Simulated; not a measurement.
MgSi: the effect of strain

Crystal: MgSi.

```xyz
2
Lattice="2.8502 0.0000 0.0000 0.0000 2.8502 0.0000 0.0000 0.0000 4.1034" Properties=species:S:1:pos:R:3 pbc="T T T"
Si    1.4251    1.4251    2.0517
Mg    0.0000    0.0000    0.0000
```

The cell comes from a database or a generator and needn't be the stable form of this composition.

The cell isn't the ideal one: strained by -2 %.

Alike in all runs:

- Program: an electronic-structure code
- Task: single point
- Functional: PBE
- Potentials or basis: built-in PAW
- Cutoff: 420 eV (not typed: the program's choice for these potentials)
- k mesh: 9 × 9 × 7
- Occupations: fermi-dirac, width 0.05 eV
- Spin: no spin polarisation

```csv
strain,pressure (GPa)
-0.02,?
-0.01,1.3
0,0.1
```

Question: What does the run with strain -0.02 give?

Answer: Pressure 2.7 GPa.

Time and hardware: 3 timed runs behind this (PBE single point; inputs of 2 atoms) took 0.82 to 0.86 s of wall time each, on 2 threads of Arm Neoverse V2. The hosts were shared with other jobs. The program was a development build.
